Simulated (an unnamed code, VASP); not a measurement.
This is a calculation of YSb for VASP 6.6.1. 

File INCAR:

```
  PREC = Accurate
  ENCUT = 600
  EDIFF = 1E-6
  ISMEAR = -1
  SIGMA = 0.05
  LREAL = False
  LASPH = True
  NELM = 100
  ALGO = Fast
  ISIF = 3
  LWAVE = False
  LCHARG = False
  IBRION = 2
  NSW = 60
  EDIFFG = -0.02
```

KPOINTS

```
regular mesh
0
Gamma
  8 8 8
```

Contents of POSCAR:

```
YSb
1.0
    0.0000000000      3.0950000000      3.0950000000
    3.0950000000      0.0000000000      3.0950000000
    3.0950000000      3.0950000000      0.0000000000
Sb Y
1 1
Direct
    0.0000000000      0.0000000000      0.0000000000
    0.5000000000      0.5000000000      0.5000000000
```

Potentials or basis: VASP PAW LDA potentials, release 64 (Sb, Y_sv).

Launch:

```console
$ cat potpaw_LDA.64/Sb/POTCAR potpaw_LDA.64/Y_sv/POTCAR > POTCAR
$ mpirun -np 1 vasp_std > vasp.out
```

Task: What does the same run look like in the unnamed code? Potentials or basis there: all-electron LAPW, scalar-relativistic.

Result: As run (cutoffs and basis follow the program's own potentials, and thresholds, step limits or extra output files can differ):

File input.yaml:

```yaml
crystal:
  lattice:
    - [0.0, 3.095, 3.095]
    - [3.095, 0.0, 3.095]
    - [3.095, 3.095, 0.0]
  atoms:
    - { symbol: Sb, position: [0.0, 0.0, 0.0] }
    - { symbol: "Y", position: [0.5, 0.5, 0.5] }
kpoints:
  mp_grid: { grid: [8, 8, 8] }
scf:
  occupations: { method: fermi_dirac, width: 0.05 }
hamiltonian:
  xc: lda
  pseudopotentials: { kind: all_electron, lapw: { basis_error: 0.001 } }
output:
  forces: true
  stress: true
relax:
  f_tol: 0.01
  max_steps: 60
  cell: {}
```

Potentials or basis: all-electron LAPW, scalar-relativistic.

Launch:

```bash
$ dft run input.yaml --threads 1 --pin off --max-ram 3072MiB --backend cpu --events-out ev --progress --plain --runs-dir out
```

Both were run:

|  | VASP | unnamed code |
| --- | --- | --- |
| Relaxed volume | 27.90 Å³/atom | 27.85 Å³/atom |
| Relaxed cell | a = 4.290 Å, b = 4.290 Å, c = 4.290 Å, α = 60.00°, β = 60.00°, γ = 60.00° | a = 4.287 Å, b = 4.287 Å, c = 4.287 Å, α = 60.00°, β = 60.00°, γ = 60.00° |
| Space group after relaxing | Fm-3m (No. 225) | Fm-3m (No. 225) |
| Pressure after relaxing | 0.0 GPa | 0.0 GPa |

Where the unnamed code's input types no cutoff or centring, it takes its own default and a Γ-centred mesh.

The two programs' LDA may be different fits to the electron gas.

Pressure is positive in compression.

Cost of the runs:

|  | VASP | unnamed code |
| --- | --- | --- |
| wall time | not given | 22 s |
| run on | 1 core | 1 thread |
| processor | Intel Xeon Platinum 8259CL (Skylake/Cascade Lake) | Intel Xeon Platinum 8375C (Ice Lake) |
| launch command | `mpirun -np 1 vasp_std > vasp.out` | `dft run input.yaml --threads 1 --pin off --max-ram 3072MiB --backend cpu --events-out ev --progress --plain --runs-dir out` |

Each run was timed once on a shared host, so it is rough. The unnamed code's time covers its whole relaxation, of 5 steps. The unnamed code was a development build.
